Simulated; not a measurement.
Na₈Al₆Si₆BrClO₂₄, one structure, two calculations

Cell: a Materials Project structure (computed, not necessarily an observed phase), taken as it stands.

Space group P23 (No. 195); a = 8.9890 Å.

| site | Wyckoff | site symmetry | x | y | z |
| --- | --- | --- | --- | --- | --- |
| Na1 | 4e | .3. | 0.3189 | 0.6811 | 0.3189 |
| Na5 | 4e | .3. | 0.8173 | 0.8173 | 0.1827 |
| Al | 6h | 2.. | 0.5000 | 0.0000 | 0.2500 |
| Si | 6g | 2.. | 0.0000 | 0.5000 | 0.2500 |
| Br | 1a | 23. | 0.0000 | 0.0000 | 0.0000 |
| Cl | 1b | 23. | 0.5000 | 0.5000 | 0.5000 |
| O23 | 12j | 1 | 0.3500 | 0.9398 | 0.3598 |
| O35 | 12j | 1 | 0.8500 | 0.8598 | 0.4399 |

One atom of each set is listed.

First run. Method: Kohn–Sham DFT, PBE, plane waves and PAW, scalar-relativistic, 420 eV cutoff, Γ-centred 3×3×3 k-points, Fermi–Dirac smearing 0.02 eV.

```json
{"site": "Na1", "V_zz (10²¹ V/m²)": "0.16", "η": "0.00"}
{"site": "Na5", "V_zz (10²¹ V/m²)": "0.15", "η": "0.00"}
{"site": "Al", "V_zz (10²¹ V/m²)": "-0.28", "η": "0.03"}
{"site": "Si", "V_zz (10²¹ V/m²)": "0.25", "η": "0.06"}
{"site": "O23", "V_zz (10²¹ V/m²)": "6.45", "η": "0.29"}
{"site": "O35", "V_zz (10²¹ V/m²)": "6.47", "η": "0.29"}
```

Second run. The same atoms and settings, except that the functional is r2SCAN and the cutoff is 500 eV.

Task: Given the first result, estimate the second.

Result: 

| site | V_zz | η | change of V_zz |
| --- | --- | --- | --- |
| Na1 | 0.12 | 0.00 | -0.04 |
| Na5 | 0.11 | 0.00 | -0.04 |
| Al | -0.25 | 0.03 | +0.03 |
| Si | 0.30 | 0.05 | +0.05 |
| O23 | 6.29 | 0.27 | -0.16 |
| O35 | 6.30 | 0.26 | -0.17 |

The largest change of V_zz is on O35, from 6.47 to 6.30. In per cent, |V_zz| changes by -3 on O (all sites that start above 0.5). Sites without a gradient aren't listed.

For the second run: The largest force is 0.3 eV/Å, so the atoms aren't at the calculated equilibrium and relaxing them would move these values. With these PAW files V_zz is typically within 2 to 3 % of all-electron values, but misses above 10 % occur on Al.

Time and hardware: of two timed runs behind this (inputs of 46 atoms), the shorter took 48 s of wall time and the longer 92 s, on one thread of Intel Xeon 6975P-C (Granite Rapids). Launch command: `dft run input.yaml --threads 1 --pin off --max-ram 2560MiB --backend cpu --events-out ev --progress --plain --runs-dir out`. The hosts were shared, and the program was a development build.
